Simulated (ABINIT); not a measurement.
# SnS (Cmcm) in ABINIT: single point with LDA

Aim: the single point of SnS with LDA.

Everything below comes from runs of ABINIT 10.8.3 (patched build). Logs are shortened: lines on timing, memory, paths and dates and some standing lists are left out, and cuts for length are marked. The log counts tension as positive stress, the text compression.

**1. Starting point**

It takes space group Cmcm (No. 63, orthorhombic). Conventional cell: a = 4.148 Å, b = 11.480 Å, c = 4.177 Å, α = 90.00°, β = 90.00°, γ = 90.00°. Sn (site symmetry m2m) has 5 S at 2.63 to 2.96 Å as nearest neighbours. Around S (site symmetry m2m) lie 5 Sn at 2.63 to 2.96 Å.

Measurements of this composition are mostly on another form, of space group No. 62.

**2. Single point, LDA**

Contents of run.abi:

```
pp_dirpath "./"
pseudos "Sn.LDA_PW-JTH.xml, S.LDA_PW-JTH.xml"

acell 3*1.0
rprim
     3.9192919825   -10.8470279554     0.0000000000
     3.9192919825    10.8470279554     0.0000000000
     0.0000000000     0.0000000000     7.8933860226
ntypat 2
znucl 50 16
natom 4
typat 1 1 2 2
xred
     0.1200000000     0.8800000000     0.7500000000
     0.8800000000     0.1200000000     0.2500000000
     0.3490000000     0.6510000000     0.7500000000
     0.6510000000     0.3490000000     0.2500000000
chkprim 0
chksymtnons 0
tolsym 1.0e-6

ecut 20.0
pawecutdg 40.0

kptopt 1
ngkpt 4 4 4
nshiftk 1
shiftk 0.0 0.0 0.0

ixc 7

nband 24
occopt 3
tsmear 0.00183747

nstep 100
tolvrs 1.0e-9

iomode 3
prtwf 0
prteig 0
prtebands 0
prtvol 2
prtden 1
prtvha 1
prtvclmb 1
prtpot 1
```

Potentials or basis: JTH PAW LDA v2.0.

Command:

```console
> abinit run.abi > log 2>&1
```

run.abo:

```text
.Version 10.8.3 of ABINIT
 Symmetries : space group Cm c m (# 63); Bravais oC (1-face-center ortho.)
================================================================================
 Values of the parameters that define the memory need of the present run
     intxc =       0    ionmov =       0      iscf =      17    lmnmax =      18
     lnmax =       6     mgfft =      48  mpssoang =       3    mqgrid =    3001
     natom =       4  nloc_mem =       2    nspden =       1   nspinor =       1
    nsppol =       1      nsym =       8    n1xccc =       1    ntypat =       2
    occopt =       3   xclevel =       1
       mpw =        2878          nfft =       73728          nkpt =          21
 PAW method is used; the additional fine FFT grid is defined by:
   mgfftf=        72    nfftf =    248832
================================================================================
================================================================================

--------------------------------------------------------------------------------
------------- Echo of variables that govern the present computation ------------
--------------------------------------------------------------------------------
 -outvars: echo values of preprocessed input variables --------
            acell      1.0000000000E+00  1.0000000000E+00  1.0000000000E+00 Bohr
              amu      1.18710000E+02  3.20660000E+01
          chkprim           0
      chksymtnons           0
             ecut      2.00000000E+01 Hartree
              ixc           7
         kptrlatt        4    0    0      0    4    0      0    0    4
          kptrlen      3.13543359E+01
            natom           4
            nband          24
            ngfft          48      48      32
          ngfftdg          72      72      48
             nkpt          21
            nstep         100
             nsym           8
           ntypat           2
           occopt           3
        pawecutdg      4.00000000E+01 Hartree
        prtebands           0
           prteig           0
           prtpot           1
         prtvclmb           1
           prtvha           1
           prtvol           2
            prtwf           0
            rprim      3.9192919825E+00 -1.0847027955E+01  0.0000000000E+00
                       3.9192919825E+00  1.0847027955E+01  0.0000000000E+00
                       0.0000000000E+00  0.0000000000E+00  7.8933860226E+00
          spgroup          63
           tolsym      1.00000000E-06
           tolvrs      1.00000000E-09
           tsmear      1.83747000E-03 Hartree
            typat      1  1  2  2
           useylm           1
           xangst      2.0739999986E+00  4.3623999971E+00  3.1327499979E+00
                       2.0739999986E+00 -4.3623999971E+00  1.0442499993E+00
                       2.0739999986E+00  1.7334799988E+00  3.1327499979E+00
                       2.0739999986E+00 -1.7334799988E+00  1.0442499993E+00
            xcart      3.9192919825E+00  8.2437412461E+00  5.9200395170E+00
                       3.9192919825E+00 -8.2437412461E+00  1.9733465057E+00
                       3.9192919825E+00  3.2758024425E+00  5.9200395170E+00
                       3.9192919825E+00 -3.2758024425E+00  1.9733465057E+00
             xred      1.2000000000E-01  8.8000000000E-01  7.5000000000E-01
                       8.8000000000E-01  1.2000000000E-01  2.5000000000E-01
                       3.4900000000E-01  6.5100000000E-01  7.5000000000E-01
                       6.5100000000E-01  3.4900000000E-01  2.5000000000E-01
            znucl       50.00000   16.00000

================================================================================

 chkinp: Checking input parameters for consistency.

================================================================================
== DATASET  1 ==================================================================

--- !DatasetInfo
iteration_state: {dtset: 1, }
dimensions: {natom: 4, nkpt: 21, mband: 24, nsppol: 1, nspinor: 1, nspden: 1, mpw: 2878, }
cutoff_energies: {ecut:  20.0, pawecutdg:  40.0, }
electrons: {nelect:   4.00000000E+01, charge:   0.00000000E+00, occopt:   3.00000000E+00, tsmear:   1.83747000E-03, }
meta: {optdriver: 0, ionmov: 0, optcell: 0, iscf: 17, paral_kgb: 0, }
...

 Exchange-correlation functional for the present dataset will be:
  LDA: Perdew-Wang 92 LSD fit to Ceperley-Alder data - ixc=7
  J.P.Perdew and Y.Wang, PRB 45, 13244 (1992)

 Real(R)+Recip(G) space primitive vectors, cartesian coordinates (Bohr,Bohr^-1):
 R(1)=  3.9192920-10.8470280  0.0000000  G(1)=  0.1275741 -0.0460956  0.0000000
 R(2)=  3.9192920 10.8470280  0.0000000  G(2)=  0.1275741  0.0460956  0.0000000
 R(3)=  0.0000000  0.0000000  7.8933860  G(3)=  0.0000000  0.0000000  0.1266883
 Unit cell volume ucvol=  6.7113783E+02 bohr^3
 Angles (23,13,12)=  9.00000000E+01  9.00000000E+01  1.40267987E+02 degrees

 Coarse grid specifications (used for wave-functions):

 getcut: wavevector=  0.0000  0.0000  0.0000  ngfft=  48  48  32
[... 177 lines left out ...]
  1.32E-15 1.31E-15 3.77E-16 3.82E-16 1.42E-15 1.42E-15 1.74E-15 1.46E-15
  1.04E-15 1.04E-15 1.05E-13 1.06E-13 4.08E-14 4.38E-14 6.42E-14 6.44E-14
  1.93E-14 1.95E-14 5.42E-14 5.85E-14 3.66E-12 5.93E-11 8.93E-11 1.12E-09
   0.5000  0.5000  0.5000    1  1.82279E-07 kpt; spin; max resid(k); each band:
  1.28E-15 1.29E-15 1.16E-16 1.37E-16 1.51E-15 1.51E-15 2.18E-15 2.12E-15
  9.16E-16 9.26E-16 1.09E-13 1.13E-13 7.24E-14 7.22E-14 1.29E-14 1.49E-14
  1.06E-13 1.10E-13 3.03E-14 3.04E-14 2.66E-09 4.27E-08 5.83E-08 1.82E-07
 reduced coordinates (array xred) for    4 atoms
       0.120000000000      0.880000000000      0.750000000000
       0.880000000000      0.120000000000      0.250000000000
       0.349000000000      0.651000000000      0.750000000000
       0.651000000000      0.349000000000      0.250000000000
 rms dE/dt=  7.3085E-02; max dE/dt=  1.2279E-01; dE/dt below (all hartree)
    1      -0.122785431657      0.122785431657      0.000000000000
    2       0.122785431657     -0.122785431657      0.000000000000
    3       0.030791149019     -0.030791149019      0.000000000000
    4      -0.030791149019      0.030791149019     -0.000000000000

 cartesian coordinates (angstrom) at end:
    1      2.07399999860681     4.36239999705983     3.13274999788985
    2      2.07399999860681    -4.36239999705983     1.04424999929662
    3      2.07399999860681     1.73347999883167     3.13274999788985
    4      2.07399999860681    -1.73347999883167     1.04424999929662

 cartesian forces (hartree/bohr) at end:
    1     -0.00000000000000    -0.01131973035953    -0.00000000000000
    2      0.00000000000000     0.01131973035953    -0.00000000000000
    3     -0.00000000000000     0.00283867149100    -0.00000000000000
    4     -0.00000000000000    -0.00283867149100     0.00000000000000
 frms,max,avg= 4.7643529E-03 1.1319730E-02   0.000E+00  0.000E+00  0.000E+00 h/b

 cartesian forces (eV/Angstrom) at end:
    1     -0.00000000000000    -0.58208393875617    -0.00000000000000
    2      0.00000000000000     0.58208393875617    -0.00000000000000
    3     -0.00000000000000     0.14597035705238    -0.00000000000000
    4     -0.00000000000000    -0.14597035705238     0.00000000000000
 frms,max,avg= 2.4499288E-01 5.8208394E-01   0.000E+00  0.000E+00  0.000E+00 e/A
 length scales=  1.000000000000  1.000000000000  1.000000000000 bohr
              =  0.529177210544  0.529177210544  0.529177210544 angstroms
 Fermi (or HOMO) energy (hartree) =   0.19254   Average Vxc (hartree)=  -0.37099
 Eigenvalues (hartree) for nkpt=  21  k points:
 kpt#   1, nband= 24, wtk=  0.01563, kpt=  0.0000  0.0000  0.0000 (reduced coord)
  -0.59120   -0.59120   -0.59049   -0.59044   -0.59024   -0.58974   -0.58886   -0.58882
  -0.58857   -0.58726   -0.30472   -0.24127   -0.03287   -0.02136    0.02189    0.05988
   0.07608    0.10689    0.12480    0.16634    0.32602    0.32661    0.33386    0.34547
      occupation numbers for kpt#   1
   2.00000    2.00000    2.00000    2.00000    2.00000    2.00000    2.00000    2.00000
   2.00000    2.00000    2.00000    2.00000    2.00000    2.00000    2.00000    2.00000
   2.00000    2.00000    2.00000    2.00000    0.00000    0.00000    0.00000    0.00000
 kpt#   2, nband= 24, wtk=  0.06250, kpt=  0.2500  0.0000  0.0000 (reduced coord)
  -0.59101   -0.59094   -0.59069   -0.59044   -0.59022   -0.58939   -0.58911   -0.58882
  -0.58849   -0.58736   -0.29151   -0.24420   -0.07381   -0.03920    0.02995    0.07844
   0.09869    0.13065    0.15111    0.16377    0.24611    0.28597    0.31061    0.32392
      occupation numbers for kpt#   2
   2.00000    2.00000    2.00000    2.00000    2.00000    2.00000    2.00000    2.00000
   2.00000    2.00000    2.00000    2.00000    2.00000    2.00000    2.00000    2.00000
   2.00000    2.00000    2.00000    2.00000    0.00000    0.00000    0.00000    0.00000
 kpt#   3, nband= 24, wtk=  0.03125, kpt=  0.5000  0.0000  0.0000 (reduced coord)
[... 136 lines left out ...]
  -0.59087   -0.59087   -0.59071   -0.59071   -0.58970   -0.58970   -0.58861   -0.58861
  -0.58821   -0.58821   -0.26291   -0.26291   -0.08345   -0.08345    0.08598    0.08598
   0.11976    0.11976    0.16172    0.16172    0.24367    0.24367    0.26656    0.26656
      occupation numbers for kpt#  20
   2.00000    2.00000    2.00000    2.00000    2.00000    2.00000    2.00000    2.00000
   2.00000    2.00000    2.00000    2.00000    2.00000    2.00000    2.00000    2.00000
   2.00000    2.00000    2.00000    2.00000    0.00000    0.00000    0.00000    0.00000
 kpt#  21, nband= 24, wtk=  0.01563, kpt=  0.5000  0.5000  0.5000 (reduced coord)
  -0.59088   -0.59088   -0.59064   -0.59064   -0.58985   -0.58985   -0.58868   -0.58868
  -0.58804   -0.58804   -0.26165   -0.26165   -0.09376   -0.09376    0.11743    0.11743
   0.12423    0.12423    0.14670    0.14670    0.25152    0.25152    0.27705    0.27705
      occupation numbers for kpt#  21
   2.00000    2.00000    2.00000    2.00000    2.00000    2.00000    2.00000    2.00000
   2.00000    2.00000    2.00000    2.00000    2.00000    2.00000    2.00000    2.00000
   2.00000    2.00000    2.00000    2.00000    0.00000    0.00000    0.00000    0.00000
 Total charge density [el/Bohr^3]
)     Maximum=    4.3309E+00  at reduced coord.    0.1250    0.8889    0.7500
)Next maximum=    4.3309E+00  at reduced coord.    0.1111    0.8750    0.7500
)     Minimum=   -2.1042E-01  at reduced coord.    0.6528    0.3472    0.2500
)Next minimum=   -2.1042E-01  at reduced coord.    0.3472    0.6528    0.7500
   Integrated=    4.0000E+01

--- !EnergyTerms
iteration_state     : {dtset: 1, }
comment             : Components of total free energy in Hartree
kinetic             :  3.22358004879854E+01
hartree             :  5.46234106772171E+01
xc                  : -2.09238167351684E+01
Ewald energy        : -1.12436814349368E+02
psp_core            :  3.27715062314079E+00
local_psp           : -1.53438484881777E+02
PAW spherical_terms :  3.61274860694387E+01
internal            : -1.60535268108531E+02
'-kT*entropy'       : -7.96624106773367E-07
total_energy        : -1.60535268905155E+02
total_energy_eV     : -4.36838720828060E+03
...

--- !EnergyTermsDC
iteration_state     : {dtset: 1, }
comment             : '"Double-counting" decomposition of free energy'
band_energy         : -1.18799908816183E+01
Ewald energy        : -1.12436814349368E+02
psp_core            :  3.27715062314079E+00
xc_dc               : -5.88716756370642E+01
PAW spherical_terms :  1.93760665810018E+01
internal            : -1.60535263663908E+02
'-kT*entropy'       : -7.96624106773367E-07
total_energy_dc     : -1.60535264460532E+02
total_energy_dc_eV  : -4.36838708733624E+03
...

--- !EnergyTermsWithPAWCore
iteration_state     : {dtset: 1, }
comment             : 'Components of total free energy, including PAW core contributions'
Total energy        : -1.31401249046038E+04
Total energy DC     : -1.31401249001592E+04
Total energy (eV)   : -3.57561014099609E+05
Total energy DC (eV): -3.57561013978664E+05
...

 Cartesian components of stress tensor (hartree/bohr^3)
  sigma(1 1)=  2.18308323E-04  sigma(3 2)=  0.00000000E+00
  sigma(2 2)=  1.60458732E-04  sigma(3 1)=  0.00000000E+00
  sigma(3 3)=  2.16315223E-04  sigma(2 1)=  0.00000000E+00

-Cartesian components of stress tensor (GPa)         [Pressure= -5.8360E+00 GPa]
- sigma(1 1)=  6.42285261E+00  sigma(3 2)=  0.00000000E+00
- sigma(2 2)=  4.72085887E+00  sigma(3 1)=  0.00000000E+00
- sigma(3 3)=  6.36421360E+00  sigma(2 1)=  0.00000000E+00

== END DATASET(S) ==============================================================
================================================================================

 -outvars: echo values of variables after computation  --------
            acell      1.0000000000E+00  1.0000000000E+00  1.0000000000E+00 Bohr
           etotal     -1.6053526446E+02
            fcart     -3.6280845470E-19 -1.1319730360E-02 -0.0000000000E+00
                       1.2123090467E-18  1.1319730360E-02 -0.0000000000E+00
                      -2.1410820273E-19  2.8386714910E-03 -6.3961268066E-30
                      -6.3539238926E-19 -2.8386714910E-03  6.3961268066E-30
            rprim      3.9192919825E+00 -1.0847027955E+01  0.0000000000E+00
                       3.9192919825E+00  1.0847027955E+01  0.0000000000E+00
                       0.0000000000E+00  0.0000000000E+00  7.8933860226E+00
           strten      2.1830832313E-04  1.6045873151E-04  2.1631522341E-04
                       0.0000000000E+00  0.0000000000E+00  0.0000000000E+00
           xangst      2.0739999986E+00  4.3623999971E+00  3.1327499979E+00
                       2.0739999986E+00 -4.3623999971E+00  1.0442499993E+00
                       2.0739999986E+00  1.7334799988E+00  3.1327499979E+00
                       2.0739999986E+00 -1.7334799988E+00  1.0442499993E+00
             xred      1.2000000000E-01  8.8000000000E-01  7.5000000000E-01
                       8.8000000000E-01  1.2000000000E-01  2.5000000000E-01
                       3.4900000000E-01  6.5100000000E-01  7.5000000000E-01
                       6.5100000000E-01  3.4900000000E-01  2.5000000000E-01
 Calculation completed.
```

Run time: 50 s. Hardware: 1 thread of Arm Neoverse V1, shared host; peak memory 0.15 GiB.

Results:

```yaml
Free_energy: -4368.3871 eV
Largest_force: 0.582 eV/Å
Band_gap_on_the_k_mesh: 0.77 eV, indirect (least direct gap 1.12 eV)
Valence_electrons_inside_the_program's_atomic_spheres: Sn 11.78; S 3.51
```

Forces in eV/Å, atoms in the order of the input:
```
Sn   0.000 -0.582  0.000
Sn   0.000  0.582  0.000
S    0.000  0.146  0.000
S    0.000 -0.146  0.000
```

Levels at points of the mesh, in eV from the valence-band top:
| k point | band 18 | band 19 | band 20 | band 21 | band 22 | band 23 |
| --- | --- | --- | --- | --- | --- | --- |
| (0.00, 0.00, 0.00) | -1.92 | -1.43 | -0.30 | 4.04 | 4.06 | 4.26 |
| (0.50, 0.00, 0.00) | -1.47 | -0.55 | 0.00 | 1.61 | 1.66 | 1.69 |
| (0.50, 0.50, 0.00) | -1.73 | -1.41 | -0.35 | 0.77 | 3.54 | 4.19 |
| (0.00, 0.00, 0.50) | -1.50 | -0.15 | -0.15 | 1.41 | 1.41 | 2.17 |
| (0.50, 0.00, 0.50) | -3.43 | -1.46 | -1.46 | 2.79 | 2.79 | 4.64 |
| (0.50, 0.50, 0.50) | -1.45 | -0.84 | -0.84 | 2.02 | 2.02 | 2.71 |

Caveat: the cutoff is too short for stress, so the log's stress isn't used; spin-orbit coupling is left out, which moves the levels of the heavy elements; the cell was measured hot, at 905 K.
